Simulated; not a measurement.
Calculated Ba-135 NMR of the central transition for Ba3MgNb2O9

Cell: a structure deposited in the COD, its atoms then relaxed with PBE in this cell.

```cif
data_Ba3MgNb2O9
_symmetry_space_group_name_H-M 'P-3m1'
_symmetry_Int_Tables_number 164
_cell_length_a 5.7740
_cell_length_b 5.7740
_cell_length_c 7.0868
_cell_angle_alpha 90.000
_cell_angle_beta 90.000
_cell_angle_gamma 120.000
loop_
_atom_site_label
_atom_site_type_symbol
_atom_site_symmetry_multiplicity
_atom_site_Wyckoff_symbol
_atom_site_fract_x
_atom_site_fract_y
_atom_site_fract_z
Ba1 Ba 2 d 0.3333 0.6667 0.6669
Ba3 Ba 1 a 0.0000 0.0000 0.0000
Mg Mg 1 b 0.0000 0.0000 0.5000
Nb Nb 2 d 0.3333 0.6667 0.1791
O7 O 6 i 0.1712 0.8288 0.3262
O13 O 3 e 0.5000 0.0000 0.0000
```

One atom of each set is listed.

Method: Kohn–Sham DFT, PBE, plane waves and PAW, scalar-relativistic, 420 eV cutoff, Γ-centred 4×4×3 k-points, Fermi–Dirac smearing 0.02 eV.

Ba-135 has I = 3/2 and Q = 153.0 mb (Pyykkö 2018); at 28.2 T its Larmor frequency is ν₀ = 120.1 MHz (from the bare nuclear moment; shielding lowers the observed one by a per cent or two). Only the quadrupole interaction is simulated: positions count from each site's isotropic chemical shift, and J coupling is left out, as are shift anisotropy and dipolar coupling, which fast spinning averages.

(1) Give C_Q, η, the quadrupolar product P_Q = |C_Q|(1 + η²/3)^½, the second-order isotropic shift and the breadth of the pattern (fast magic-angle spinning) for each Ba site.

Results:

(1) 

```
site          first shell  C_Q (MHz)     η  P_Q (MHz)  δ_QIS (ppm)  breadth (kHz)
 Ba1  12 O at 2.89–2.91 Å      0.941  0.00      0.941        -1.53          0.395
 Ba3  12 O at 2.88–2.89 Å     -0.518  0.00      0.518       -0.466          0.120
```

δ_QIS = −(ν_Q²/30ν₀²)[I(I+1) − 3/4](1 + η²/3) × 10⁶ ppm with ν_Q = 3|C_Q|/[2I(2I−1)]; it falls as 1/B₀² in ppm, and the breadth as 1/B₀ in kHz.

An axis of threefold or higher order runs through Ba1 and Ba3, so V_zz lies along it and η is zero.

Without spin–orbit coupling (the program notes it for Ba) the gradients can shift by some per cent, and by up to a factor of two, as the program warns. The database positions were far from equilibrium, so the relaxed structure may not be the compound's real one.

The relaxation (7 steps) took 64 s of wall time (64 s of CPU time) and 0.61 GiB at its peak, on 1 thread of Arm Neoverse V1 (aarch64; 8 cores open to the job, memory cap 2.5 GiB, no GPU), a shared host with a load of 0.8 a core.
